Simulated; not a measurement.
**MgH2O2 (Brucite): from bands to localised orbitals**

Where do the localised orbitals of MgH2O2 (Brucite) sit, how far are they spread, and how do the settings change that? The runs, in order: PBE, anion s p, 6×6×4; PBE, anion s p, 12×12×6; PBE, anion p, 6×6×4; PBE, cation s and anion p, disentangled, 6×6×4; r2SCAN, anion s p, 6×6×4; r2SCAN, cation s and anion p, disentangled, 6×6×4; r2SCAN, anion p, 6×6×4 (level, trial orbitals, Wannier mesh).

Computed with an electronic-structure code (plane waves, PAW, unless a step's input says otherwise).

2 further runs of the same task are left out: 2 that didn't finish.

### Step 1. The starting structure

It takes space group P-3m1 (No. 164, trigonal). Conventional cell: a = 3.134 Å, b = 3.134 Å, c = 4.613 Å, α = 90.00°, β = 90.00°, γ = 120.00°. Around Mg (site symmetry -3m) lie 6 O at 2.09 Å. H (site symmetry 3m) is surrounded by 1 O at 0.96 Å. O (site symmetry 3m) is surrounded by 1 H at 0.96 Å.

As a file:

```xyz
5
Lattice="3.1337 0.0000 0.0000 -1.5669 2.7139 0.0000 0.0000 0.0000 4.6125" Properties=species:S:1:pos:R:3 pbc="T T T"
Mg    0.0000    0.0000    0.0000
H     0.0000    1.8092    1.9984
H     1.5669    0.9046    2.6141
O     0.0000    1.8092    1.0373
O     1.5669    0.9046    3.5752
```

Cell and atoms come from an earlier r2SCAN+rVV10 relaxation.

### Step 2. PBE, anion s p, 6×6×4

File input.yaml:

```yaml
crystal:
  lattice:
    - [3.1337094337, 0.0, 0.0]
    - [-1.5668547168, 2.7138719776, 0.0]
    - [0.0, 0.0, 4.6125104478]
  atoms:
    - { symbol: Mg, position: [0.0, 0.0, 0.0] }
    - { symbol: H, position: [0.3333333333, 0.6666666667, 0.4332628739] }
    - { symbol: H, position: [0.6666666667, 0.3333333333, 0.5667371261] }
    - { symbol: O, position: [0.3333333333, 0.6666666667, 0.2248826119] }
    - { symbol: O, position: [0.6666666667, 0.3333333333, 0.7751173881] }
kpoints:
  mp_grid: { grid: [9, 9, 4] }
  band_path:
    path:
      - [[0.0, 0.0, 0.0], [0.5, 2.689227784037e-17, -7.1836318798e-33], [0.3333333333333, 0.3333333333333, -1.43672637596e-32], [0.0, 0.0, 0.0], [0.0, 3.91201732524e-49, 0.5], [0.5, 2.689227784037e-17, 0.5], [0.3333333333333, 0.3333333333333, 0.5], [0.0, 3.91201732524e-49, 0.5]]
      - [[0.5, 2.689227784037e-17, 0.5], [0.5, 2.689227784037e-17, -7.1836318798e-33]]
      - [[0.3333333333333, 0.3333333333333, 0.5], [0.3333333333333, 0.3333333333333, -1.43672637596e-32]]
    npoints: 10
hamiltonian:
  xc: pbe
scf:
  occupations: { method: fixed }
  n_extra_bands: 6
output:
  forces: false
  stress: false
  eigenvalues: true
  wannier:
    kmesh: [6, 6, 4]
    projections:
      - { species: O, l: s, shell: 2 }
      - { species: O, l: p, shell: 2 }
      - { species: H, l: s, shell: 1 }
    minimise: true
    write_hr: true
    conv_tol: 1.0e-08
    max_iter: 3000
```

Command:

```bash
$ dft run input.yaml --threads 2 --pin off --max-ram 20275MiB --backend cpu --events-out ev --progress --plain --runs-dir out
```

Log:

```text
scf.n_extra_bands = 6 over 12 filled bands (N_el = 24.0): the run solves 18 bands
Engine: dft, x86_64-unknown-linux-gnu
Pseudopotentials: kind: paw
Pseudopotential: Mg, paw, valence charge 10, recommended cutoff 420 eV (normal), Mg.paw
Pseudopotential: H, paw, valence charge 1, recommended cutoff 420 eV (normal), H.paw
Pseudopotential: O, paw, valence charge 6, recommended cutoff 420 eV (normal), O.paw
Functional definition: PBE
  parameter kappa = 0.804
  parameter beta = 0.06672455060314922
  exchange = pbe_x(kappa = kappa, mu = beta*pi^2/3)
  correlation = pbe_c(beta = beta)
Crystal: 5 atoms, lattice volume = 39.227 Å³
Basis set: ecut = 420 eV, 759 PW (Γ)
Bands: 18, of which v1, the nominal top of the filled ones, is band 12 counted from 1 (11 counted from 0)
Symmetry: 12 space group operations
Space group: P-3m1 (ITA 164), of the structure as read, at distance tolerance 3.4e-5 Å
k-points: 43 of 324
Non-local potential: Mg, projectors of the file, l = 0: 3, l = 1: 2, l = 2: 1
Non-local potential: H, projectors of the file, l = 0: 2, l = 1: 1
Non-local potential: O, projectors of the file, l = 0: 2, l = 1: 2, l = 2: 1
PAW form: soft (Blöchl's): semilocal exchange-correlation on the pseudo side does not see the compensation charge
PAW one-centre angular grid: Mg, 110 points (default); XC on 64 Gauss nodes
PAW one-centre angular grid: H, 110 points (default); XC on 64 Gauss nodes
PAW one-centre angular grid: O, 110 points (default); XC on 64 Gauss nodes
Initial density: superposition of atomic densities (neutral atoms: chi_scale 0, normalization atom), corrected by the library's trained network
Initial wavefunctions: pseudopotential atomic-orbital guess
Functional: x = pbe(κ = 0.804, μ = 0.2195149727645171), c = pbe(β = 0.06672455060314922)
SCF iter   1: F=—  HF=-3094.064559 eV  |F-HF|=—  |Δ(HF+E_count)|=         —  Δρ=1.38e-3  dr2=4.62e-4  ethr=1.77e-3  ⟨swp⟩=4.4  Hψ=3411  notcnv=0  defer=153
preconditioner: auto → none  [insulator: Δε(μ)=4.596 eV  Ē_g=18.218 eV  n_scr=8 (ndim 8)  ℏωp=23.7 eV  f_vac=0.031  ε∞_Penn≈2.7]
SCF iter   2: F=—  HF=-3094.063847 eV  |F-HF|=—  |Δ(HF+E_count)|=   7.12e-4  Δρ=7.79e-4  dr2=1.08e-4  ethr=1.92e-6  ⟨swp⟩=2.0  Hψ=1677  notcnv=0  defer=172
SCF iter   3: F=—  HF=-3094.063571 eV  |F-HF|=—  |Δ(HF+E_count)|=   2.76e-4  Δρ=3.28e-4  dr2=2.71e-5  ethr=4.51e-7  ⟨swp⟩=2.0  Hψ=1123  notcnv=0  defer=172
SCF iter   4: F=—  HF=-3094.063509 eV  |F-HF|=—  |Δ(HF+E_count)|=   6.27e-5  Δρ=9.21e-5  dr2=1.56e-6  ethr=1.13e-7  ⟨swp⟩=2.0  Hψ=1118  notcnv=0  defer=170
SCF iter   5: F=—  HF=-3094.063508 eV  |F-HF|=—  |Δ(HF+E_count)|=   5.40e-7  Δρ=3.57e-5  dr2=1.55e-7  ethr=6.49e-9  ⟨swp⟩=2.0  Hψ=1185  notcnv=0  defer=170
SCF iter   6: F=-3094.063508 eV  HF=-3094.063508 eV  |F-HF|=7.78e-9  |Δ(HF+E_count)|=   9.15e-8  Δρ=5.24e-6  dr2=3.79e-9  ethr=4.17e-10  ⟨swp⟩=7.8  Hψ=3123  notcnv=0
SCF 1 converged in 6 iterations: F = -3094.063508 eV  dr2 = 3.79e-9
NSCF: frozen V_eff on 93 k-points
NSCF: frozen V_eff on 27 k-points
the Wannier pass solved 27 of the 144 points of its mesh, and has the states at the others by symmetry: states obtained by the crystal's operations at points that were solved too leave a residual of 2.44e-13 eV (read by the count's bands and the next), within 1.11e-5 eV
NSCF: frozen V_eff on 27 k-points
the Wannier pass solved 27 of the 144 points of its mesh, and has the states at the others by symmetry: states obtained by the crystal's operations at points that were solved too leave a residual of 2.81e-13 eV (read by the count's bands and the next), within 1.11e-5 eV
SCF converged after 6 iterations
Free energy (F): -3094.063508 eV
Harris-Foulkes:  -3094.063508 eV  (|F-HF|=7.78e-9)
Internal energy: -3094.063508 eV  (E = F + TS)
E sigma→0 (E₀):  -3094.063508 eV
Fermi energy:    3.596610 eV
--- Per-component energies (eV) ---
  E_band       = -389.633845
  E_kinetic    = 460.441818
  E_local      = -2453.075110  (includes V_loc(G=0)·N_el)
  E_nonlocal   = 194.887931
  E_hartree    = 880.439232
  E_xc         = -196.449356
  E_vxc        = -251.419482  (∫ρ·V_xc dr)
  E_paw        = -610.540582  (= ΣΔE_a)
  E_vpaw       = -101.352679  (= ΣTr[D̂ρ^β])
  E_aug_tail   = 0.002664  (compensation charges beyond the density's cutoff)
  E_ewald      = -1369.770107
  E_smearing   = -0.000000  (= −TS)
  E_closure    = -0.000000  (closes the sum)
  Σ components = -3094.063508   (vs F -3094.063508, Δ=0.00e0)
--- Band table (eV; the first three rows and the last of 43) ---
  k-point 0: bands = ["-68.1888", "-34.9583", "-34.9270", "-34.9270", "-14.7866", "-13.4197", "-3.3671", "0.3576", "2.8665", "2.8665", "3.5966", "3.5966", "8.1930", "12.0172", "16.5731", "18.6674", "20.7699", "20.7699"]
  k-point 1: bands = ["-68.1888", "-34.9584", "-34.9270", "-34.9270", "-14.6173", "-13.6494", "-2.9141", "-0.2870", "2.9390", "2.9390", "3.5196", "3.5196", "8.9601", "12.2368", "15.8994", "17.6981", "20.4608", "20.4608"]
  k-point 2: bands = ["-68.1888", "-34.9585", "-34.9269", "-34.9269", "-14.2500", "-14.0755", "-2.0634", "-1.3003", "3.0384", "3.0384", "3.4151", "3.4151", "9.9460", "12.2070", "15.7494", "16.3367", "20.4664", "20.4664"]
  k-point 42: bands = ["-68.1855", "-34.9553", "-34.9553", "-34.9496", "-13.6842", "-13.6842", "-1.7587", "-1.7587", "1.2871", "1.8083", "2.2971", "2.2971", "13.4965", "13.4965", "14.2540", "16.6599", "16.9937", "16.9937"]
Wannier search: line search 1 of at most 3000: gauge-dependent spread (as the search counts it) 2.2958325 Å², largest recent change 4.8e-1 Å² and fall left 2.6e-3 Å² against conv_tol 1.0e-8 Å², 0 stops escaped
```

Wall time 2.4 s (2 threads of AMD EPYC 7R13 (Zen 3), shared host); peak memory 0.54 GiB.

wannier.win, as written (k points left out):

```
! dft wannier90 interface
! projections by site (counted from 0) and shell: 3 2S, 4 2S, 3 2P, 4 2P, 1 1S, 2 1S
! states of the run's bands (counted from 1): 5-12, combinations of 13-21
! their least projectability: 0.4846
num_bands = 10
num_wann  = 10
num_iter  = 2000
conv_tol = 1e-8
conv_window = 5
guiding_centres = true
write_hr = true

begin unit_cell_cart
Ang
  3.133709433663542  -2.886748760917173e-11  0.0
  -1.566854716806771  2.7138719776460074  0.0
  0.0  0.0  4.6125104478
end unit_cell_cart

begin atoms_frac
Mg  0.0  0.0  0.0
H  0.3333333333333333  0.6666666666666666  0.4332628739
H  0.6666666666666666  0.3333333333333333  0.5667371261
O  0.3333333333333333  0.6666666666666666  0.2248826119
O  0.6666666666666666  0.3333333333333333  0.7751173881
end atoms_frac

mp_grid = 6 6 4
```

wannier.win names the bands that the functions span: 5-12, combinations of 13-21 (counted from 1; 12 are filled). Combinations are drawn from entangled bands, so such a model needn't follow any one band.

The head of wannier.spreads.toml:

```toml
omega_i_ang2 = 9.527631834390533
omega_d_ang2 = 0.12365130436312431
omega_od_ang2 = 1.2529773462624059
omega_total_ang2 = 10.904260485016064
least_projectability = 0.48460609860887216
b_vectors_match_mmn = true
n_iter = 33
converged = true
rejected_fitted_steps = 0
```

The functions (centres in Å, on-site energies from the top of the filled bands):

```
 n       x      y      z  spread (Å²)  on-site (eV)  nearest atoms  distance (Å)
 1   0.000  1.809  1.371        0.774        -8.199             O4          0.33
 2   1.567  0.905  3.241        0.774        -8.199             O5          0.33
 3  -0.295  1.980  0.908        0.614        -4.377             O4          0.36
 4   0.295  1.980  0.908        0.614        -4.377             O4          0.36
 5   0.000  1.469  0.908        0.614        -4.377             O4          0.36
 6   1.272  0.734  3.705        0.614        -4.377             O5          0.36
 7   1.862  0.734  3.705        0.614        -4.377             O5          0.36
 8   1.567  1.245  3.705        0.614        -4.377             O5          0.36
 9   0.000  1.809  2.267        2.835         5.606             H2          0.27
10   1.567  0.905  2.345        2.835         5.606             H3          0.27
```

The largest hoppings ⟨m, 0|H|n, R⟩, one of each Hermitian pair (signs follow the phases of the functions):

```
m   n      R  distance (Å)  t (eV)
1   9  0 0 0          0.90  -6.766
2  10  0 0 0          0.90  -6.766
1   4  0 0 0          0.58  -4.041
2   8  0 0 0          0.58  -4.041
2   6  0 0 0          0.58  -4.041
1   5  0 0 0          0.58   4.041
2   7  0 0 0          0.58  -4.041
1   3  0 0 0          0.58   4.041
4   5  0 0 0          0.59   3.170
3   4  0 0 0          0.59   3.170
6   8  0 0 0          0.59  -3.170
3   5  0 0 0          0.59  -3.170
6   7  0 0 0          0.59  -3.170
7   8  0 0 0          0.59  -3.170
```

Interpolated bands at the corners of the path, eV from the top of the filled bands (the lowest 2 left out):

```
point     e3     e4     e5     e6     e7     e8    e9    e10
    Γ  -6.96  -3.24  -0.73  -0.73   0.00   0.00  4.60  18.10
    M  -5.45  -4.43  -3.24  -2.14  -1.34  -0.25  8.60  11.59
    K  -4.89  -4.89  -2.92  -2.04  -2.04  -1.00  9.78   9.78
    Γ  -6.96  -3.24  -0.73  -0.73   0.00   0.00  4.60  18.10
    A  -5.66  -4.90  -0.56  -0.56  -0.18  -0.18  6.40  12.74
    L  -5.49  -5.44  -2.09  -1.86  -0.98  -0.67  8.92   9.39
    H  -5.36  -5.36  -2.31  -1.79  -1.30  -1.30  9.90   9.90
    A  -5.66  -4.90  -0.56  -0.56  -0.18  -0.18  6.40  12.74
    L  -5.49  -5.44  -2.09  -1.86  -0.98  -0.67  8.92   9.39
    M  -5.45  -4.43  -3.24  -2.14  -1.34  -0.25  8.60  11.59
    H  -5.36  -5.36  -2.31  -1.79  -1.30  -1.30  9.90   9.90
    K  -4.89  -4.89  -2.92  -2.04  -2.04  -1.00  9.78   9.78
```

Along the path each interpolated band stays within 0.00, 0.01, 0.03, 0.04, 0.01, 0.01, 0.02, 0.01, 0.21, 1.58 eV of the nearest computed level, from the lowest band up.

Misses of an eV or more mean that the model does not follow those bands.

### Step 3. PBE, anion s p, 12×12×6

Edit input.yaml of step 2 so:

```diff
@@ -29,3 +29,3 @@
   wannier:
-    kmesh: [6, 6, 4]
+    kmesh: [12, 12, 6]
     projections:
```

Command:

```bash
$ dft run input.yaml --threads 2 --pin off --max-ram 20275MiB --backend cpu --events-out ev --progress --plain --runs-dir out
```

Log, shortened:

```text
scf.n_extra_bands = 6 over 12 filled bands (N_el = 24.0): the run solves 18 bands
[...]
[... 5 set-up lines as earlier in the session ...]
[...]
Fermi energy:    3.596610 eV
[...]
--- Band table (eV; the first three rows and the last of 43) ---
  k-point 0: bands = ["-68.1888", "-34.9583", "-34.9270", "-34.9270", "-14.7866", "-13.4197", "-3.3671", "0.3576", "2.8665", "2.8665", "3.5966", "3.5966", "8.1930", "12.0172", "16.5731", "18.6674", "20.7699", "20.7699"]
[...]
Wannier search: line search 1 of at most 3000: gauge-dependent spread (as the search counts it) 2.5292717 Å², largest recent change 5.9e-1 Å² and fall left 2.4e-3 Å² against conv_tol 1.0e-8 Å², 0 stops escaped
```

Wall time 7.9 s (2 threads of AMD EPYC 7R13 (Zen 3), shared host); peak memory 0.85 GiB.

wannier.win names the bands that the functions span: 5-12, combinations of 13-21 (counted from 1; 12 are filled). Combinations are drawn from entangled bands, so such a model needn't follow any one band.

The head of wannier.spreads.toml:

```toml
omega_i_ang2 = 13.898008788306129
omega_d_ang2 = 0.1467132052144597
omega_od_ang2 = 1.4352366067045081
omega_total_ang2 = 15.479958600225096
least_projectability = 0.4846060984592157
b_vectors_match_mmn = true
n_iter = 36
converged = true
rejected_fitted_steps = 0
```

The functions (centres in Å, on-site energies from the top of the filled bands):

```
 n       x      y      z  spread (Å²)  on-site (eV)  nearest atoms  distance (Å)
 1   0.000  1.809  1.371        0.990        -8.356             O4          0.33
 2   1.567  0.905  3.241        0.990        -8.356             O5          0.33
 3  -0.295  1.979  0.908        0.660        -4.378             O4          0.36
 4   0.295  1.979  0.908        0.660        -4.378             O4          0.36
 5   0.000  1.469  0.908        0.660        -4.378             O4          0.36
 6   1.272  0.735  3.705        0.660        -4.378             O5          0.36
 7   1.862  0.734  3.705        0.660        -4.378             O5          0.36
 8   1.567  1.245  3.705        0.660        -4.378             O5          0.36
 9   0.000  1.809  2.248        4.769         5.762             H2          0.25
10   1.567  0.905  2.364        4.769         5.762             H3          0.25
```

Along the path each interpolated band stays within 0.00, 0.00, 0.02, 0.03, 0.01, 0.00, 0.00, 0.00, 0.18, 1.58 eV of the nearest computed level, from the lowest band up.

Misses of an eV or more mean that the model does not follow those bands.

[end of part 1 of 3]
